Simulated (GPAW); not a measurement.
Crystal: NiPt.

```
Pt Ni
1.0
     1.35360    0.78150    4.22965
    -1.35360    0.78150    4.22965
     0.00000   -1.56300    4.22965
Pt Ni
1 1
Direct
  0.50000 0.50000 0.50000
  0.00000 0.00000 0.00000
```

The cell comes from a database or a generator and needn't be the stable form of this composition.

Base run:

```yaml
Program: GPAW 26.7.0
Functional: PBEsol
Potentials_or_basis: PAW data sets generated in the run's folder for this functional
Cutoff: 600 eV
Basis: pw
k_mesh: 11 × 11 × 11
Occupations: fermi-dirac, width 0.05 eV
Spin: collinear spin, ferromagnetic start
Starting_moments: "[0.0, 1.0] μB"
```

Its results: pressure -6.4 GPa; net moment 1.03 μB per cell; site moments Pt +0.25; Ni +0.83 μB.

Q: The run is repeated on the same cell with these changes: k mesh from 11 × 11 × 11 to 8 × 8 × 8. What comes out?

A: Pressure -5.9 GPa; net moment 1.15 μB per cell; site moments Pt +0.32; Ni +0.88 μB.

Caveats: the stock nickel data set gives pressures a few GPa off other programs.

Not every run made on this cell is shown here.

Wall time of the runs with 2 atoms in the input: PBEsol band structure, 4.5 min; PBEsol single point, 6.8 min. They ran on one thread of Arm Neoverse V2. This isn't a like-for-like benchmark. The hosts were shared, so the times are rough.
